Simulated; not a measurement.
**O vacancy in EuNbO3, calculated**

Computed with a plane-wave PAW code (scalar-relativistic, PAW set soft_2): PBE+U (Eu 3 eV), collinear spin, 420 eV cutoff, k-mesh 4×4×4 shifted by half a step.

The relaxed host crystal (no gap at this level of theory):

```yaml
crystal:
  lattice:
    - [4.05981, 0.00000, 0.00000]
    - [0.00000, 4.05981, 0.00000]
    - [0.00000, 0.00000, 4.05981]
  atoms:
    - { symbol: Eu, position: [0.50000, 0.50000, 0.50000] }
    - { symbol: Nb, position: [0.00000, 0.00000, 0.00000] }
    - { symbol: O, position: [0.50000, 0.00000, 0.00000] }
    - { symbol: O, position: [0.00000, 0.50000, 0.00000] }
    - { symbol: O, position: [0.00000, 0.00000, 0.50000] }
```

Supercell of 20 atoms, rows of the matrix [[-1,1,1],[1,-1,1],[1,1,-1]] times the cell vectors; O vacancy at (0.500, 0.000, 0.000) in fractions of the cell above. Atoms are relaxed at the host's cell, from a start shaken by 0.03 Å near the defect.

**Question.** How does the lattice relax around the defect?

**Answer.** Distances from the empty O site (Å), by shell of the perfect crystal:

```
shell  perfect crystal  relaxed, charge 0
 2 Nb             2.03               1.99
```

```
charge  moment of the cell (μB)  gap of the cell on the mesh (eV)
     0                    27.88                              0.00
```

At charge 0 the unpaired electrons sit on atoms with moments (μB): 4 Eu of 6.84.

Formation energy of the neutral defect: 5.71 eV, taking atoms from and to the elements' standard states (no corrections for gases), so it belongs to those chemical potentials alone.

Caveats: bands were filled unevenly over the k points at some point of the run; open f or d shells may hold a state above the lowest; small supercell, so energies and levels can be off by tenths of an eV; one random start near the defect, so other minima are possible.

Wall times, where recorded: PBE+U single point (20 atoms), 3.7 s; PBE+U cell relaxation (5 atoms), 4.4 s; PBE+U relaxation (19 atoms), 80 s. They ran on 8 threads of AMD EPYC 9R45 (Zen 5). Launch command: `dft run input.yaml --threads 8 --pin off --max-ram 14336MiB --backend cpu --events-out ev --progress --plain --runs-dir out`. This isn't a like-for-like benchmark. The machines were shared, and the program was a development build.
